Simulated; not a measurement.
AlAs:

```
As Al
1.0
     4.00239    0.00000    0.00000
    -2.00120    3.46617    0.00000
     0.00000    0.00000    6.57780
As Al
2 2
Direct
  0.66667 0.33333 0.87532
  0.33333 0.66667 0.37532
  0.66667 0.33333 0.50068
  0.33333 0.66667 0.00068
```

Measurements of this composition are mostly on another form, of space group No. 216.

Base run:

- Program: an electronic-structure code
- Functional: r2SCAN
- Potentials or basis: built-in PAW
- Cutoff: 500 eV (not typed: the program's choice for these potentials)
- k mesh: 8 × 8 × 4
- Occupations: fermi-dirac, width 0.05 eV
- Spin: no spin polarisation

Its results: band gap on the k mesh 2.13 eV, indirect (least direct gap 2.30 eV); pressure 0.2 GPa; largest force 0.012 eV/Å.

The run is repeated on the same cell with these changes: functional from r2SCAN to LDA; cutoff from 500 eV (not typed: the program's choice for these potentials) to 420 eV (not typed: the program's choice for these potentials). What comes out?

Band gap on the k mesh 1.66 eV, indirect (least direct gap 1.67 eV); pressure -1.7 GPa; largest force 0.004 eV/Å.

r2SCAN gives the wider gap, since meta-GGAs in the generalised Kohn-Sham scheme recover part of the derivative discontinuity.

Caveats: the PAW data sets come from PBE, with cores solved anew for the run's functional, which leaves a small shift of forces and pressure; the k mesh misses the band edges, so the gap on the mesh is wider than the one along the path (some runs).

Wall times with 4 atoms in the input: LDA band structure, 16 s; r2SCAN band structure, 21 s. They ran on one thread of Intel Xeon at 2.3 GHz. Launch command: `dft run input.yaml --threads 1 --pin off --max-ram 3584MiB --backend cpu --events-out ev --progress --plain --runs-dir out`. Each time covers all that its run computed. The hosts were shared, so the times are rough. The program was a development build.
